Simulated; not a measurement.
## Ga2AsP: enthalpy against pressure

Ga2AsP, R3m, a = 3.930 Å, c = 19.262 Å. The structure is a Materials Project entry; whether it is the stable form wasn't checked. The program: r2SCAN, PAW, 500 eV, Γ-centred 12×12×12 mesh on 4 atoms, Gaussian smearing 0.02 eV; no spin polarisation. Cell and atoms are relaxed at each pressure, and no other structure is tried, so the rows at high pressure may lie past a change of phase. y is the enthalpy over the state at zero pressure; there V0 = 21.466 Å³/atom. The pressures are the targets, met within 0.06 GPa.

| P (GPa) | y (eV/atom) |
| --- | --- |
| -2.0 | -0.2715 |
| 0.0 | 0.0000 |
| 2.0 | 0.2647 |
| 5.0 | ? |
| 10.0 | 1.2702 |
| 20.0 | 2.4377 |
| 40.0 | 4.5744 |

Fit y = c1 P + c2 P² + c3 P³ to the other rows, say what c1 and c2 mean, and predict the missing value.

Least squares on the rows shown. y = 0.13347 P − 0.00068339 P² + 5.1416×10⁻⁶ P³. Since dH/dP = V, c1 is V0: 0.13347 eV/GPa × 160.2 = 21.382 Å³ against 21.466; c2 = −V0/(2B0) gives B0 = 98 GPa, where a Birch–Murnaghan fit to the volumes of the same runs (not shown) gives 80 GPa: a cubic over this range folds the higher terms into c2. At P = 5.0 the fit asked for gives 0.6509 eV/atom. The run gave 0.6509 eV/atom, the same to the digits shown.

Cost: 10 of the runs behind this (inputs of 4 atoms) needed 48 s to 2.7 min of wall time each (median 1.9 min), on one thread of Intel Xeon 6975P-C (Granite Rapids). Among them: r2SCAN cell relaxation, 2.6 min. The hosts were shared, and the program was a development build.
